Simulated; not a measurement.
Does relaxation matter for the field gradients of SnO2 with sulfur replacing O?

Start: a supercell of SnO2 (space group Pnnm) built from a Materials Project structure (computed, not necessarily an observed phase), with all atoms left at the host's positions.

Space group Pm (No. 6); a = 6.8270, b = 9.7227, c = 6.8270 Å, β = 90.93°.

| site | Wyckoff | site symmetry | x | y | z |
| --- | --- | --- | --- | --- | --- |
| Sn1 | 2c | 1 | 0.5000 | 0.1667 | 0.0000 |
| Sn2 | 1b | m | 0.5000 | 0.5000 | 0.0000 |
| Sn4 | 2c | 1 | 0.0000 | 0.1667 | 0.5000 |
| Sn5 | 1b | m | 0.0000 | 0.5000 | 0.5000 |
| Sn7 | 1a | m | 0.0000 | 0.0000 | 0.0000 |
| Sn8 | 2c | 1 | 0.0000 | 0.3333 | 0.0000 |
| Sn10 | 1a | m | 0.5000 | 0.0000 | 0.5000 |
| Sn11 | 2c | 1 | 0.5000 | 0.3333 | 0.5000 |
| S | 1a | m | 0.6936 | 0.0000 | 0.0146 |
| O14 | 2c | 1 | 0.6936 | 0.3333 | 0.0146 |
| O16 | 1a | m | 0.1936 | 0.0000 | 0.5146 |
| O17 | 2c | 1 | 0.1936 | 0.3333 | 0.5146 |
| O19 | 2c | 1 | 0.5146 | 0.1667 | 0.6936 |
| O20 | 1b | m | 0.5146 | 0.5000 | 0.6936 |
| O22 | 2c | 1 | 0.0146 | 0.1667 | 0.1936 |
| O23 | 1b | m | 0.0146 | 0.5000 | 0.1936 |
| O25 | 2c | 1 | 0.4854 | 0.1667 | 0.3064 |
| O26 | 1b | m | 0.4854 | 0.5000 | 0.3064 |
| O28 | 2c | 1 | 0.9854 | 0.1667 | 0.8064 |
| O29 | 1b | m | 0.9854 | 0.5000 | 0.8064 |
| O31 | 1a | m | 0.3064 | 0.0000 | 0.9854 |
| O32 | 2c | 1 | 0.3064 | 0.3333 | 0.9854 |
| O34 | 1a | m | 0.8064 | 0.0000 | 0.4854 |
| O35 | 2c | 1 | 0.8064 | 0.3333 | 0.4854 |

One atom of each set is listed; the run and its k-mesh use a cell of 36 atoms with edges of 6.83, 6.83, 9.72 Å.

Level of theory: DFT, PBE, plane waves and PAW, scalar-relativistic, 420 eV cutoff, Γ-centred 3×3×2 k-points, Fermi–Dirac smearing 0.01 eV.

The largest force at the start is 8.1 eV/Å. Relaxing the ions at fixed cell moves them by 0.510 Å at most (atom 13, S) and 0.124 Å rms.

| site | moved (Å) | first shell before | first shell after | V_zz before (10²¹ V/m²) | η before |
| --- | --- | --- | --- | --- | --- |
| Sn1 | 0.143 | 5 O at 2.09–2.10 Å, 1 S at 2.09 Å | 5 O at 2.02–2.15 Å, 1 S at 2.39 Å | -15.82 | 0.10 |
| Sn2 | 0.026 | 6 O at 2.09–2.10 Å | 6 O at 2.05–2.10 Å | -5.02 | 0.86 |
| Sn4 | 0.054 | 6 O at 2.09–2.10 Å | 6 O at 2.09–2.12 Å | -5.13 | 0.88 |
| Sn7 | 0.262 | 5 O at 2.09–2.10 Å, 1 S at 2.10 Å | 5 O at 1.96–2.19 Å, 1 S at 2.32 Å | -13.98 | 0.67 |
| Sn8 | 0.027 | 6 O at 2.09–2.10 Å | 6 O at 2.07–2.09 Å | -5.20 | 0.83 |
| Sn10 | 0.022 | 6 O at 2.09–2.10 Å | 6 O at 2.09–2.11 Å | -5.35 | 0.75 |
| S | 0.510 | 3 Sn at 2.09–2.10 Å | 3 Sn at 2.32–2.39 Å | -13.32 | 0.00 |
| O16 | 0.028 | 3 Sn at 2.09–2.10 Å | 3 Sn at 2.09 Å | -11.22 | 0.13 |
| O22 | 0.121 | 3 Sn at 2.09–2.10 Å | 3 Sn at 2.07–2.19 Å | -10.88 | 0.18 |
| O34 | 0.153 | 3 Sn at 2.09–2.10 Å | 3 Sn at 2.11–2.12 Å | -10.96 | 0.13 |

(1) How do the gradients change?

Answers

(1) 

| site | V_zz after | η after | change of V_zz |
| --- | --- | --- | --- |
| Sn1 | -10.18 | 0.30 | +5.64 |
| Sn2 | -5.11 | 0.29 | -0.09 |
| Sn4 | 5.48 | 0.80 | – |
| Sn7 | -15.41 | 0.75 | -1.43 |
| Sn8 | -6.07 | 0.22 | -0.87 |
| Sn10 | 6.42 | 0.62 | – |
| S | -9.04 | 0.25 | +4.28 |
| O16 | -10.85 | 0.13 | +0.37 |
| O22 | -10.67 | 0.37 | +0.21 |
| O34 | -11.54 | 0.17 | -0.58 |

The largest change of V_zz along a kept axis is on Sn1, from -15.82 to -10.18. In per cent, |V_zz| changes by -36 to +17 on Sn, -32 on S, -3 to +5 on O (all sites that start above 0.5, bar those whose gradient vanishes or changes sign or whose main axis turns by over 40°). Where |V_zz| stays above 0.1 and the axes keep their order, η moves most on Sn8, from 0.83 to 0.22. On Sn10, Sn4 the largest principal value lies along another axis in the second run, so the two V_zz can't be compared directly. The table leaves out 14 of the 24 sites, with |V_zz| up to 11.37; their tensors move by 2.28 at most along any direction. The statements above cover all sites. The host's own positions weren't relaxed first, so part of the change far from the defect can be the host's relaxation.

The defect repeats with the cell of 36 atoms, so it feels its images: sites between two images don't show the values beside a lone defect, and zeros or small values of η there can come from the images' arrangement. O and Sn carry a gradient in the pure host already, so the values there aren't the defect's effect alone. Without spin–orbit coupling (the program notes it for Sn) the gradients can shift by some per cent, and by up to a factor of two, as the program warns.
Before: The cell keeps the host's lattice, where the PBE pressure is 7 GPa. The neighbours have not yet relaxed around the defect (largest force 8.1 eV/Å), so the values at and beside it are those of a strained start, not of the defect in a real crystal.
After: The relaxation keeps the site symmetry m of the start, so the impurity can move only within its mirror plane; a start off the site could end lower.

Of two timed runs behind this (inputs of 36 atoms), the shorter took 2.7 min of wall time and the longer 10 min, on one thread of Arm Neoverse V2. Launch command: `dft run input.yaml --threads 1 --pin off --max-ram 3072MiB --backend cpu --events-out ev --progress --plain --runs-dir out`. The machines were shared with other jobs. The program was a development build.
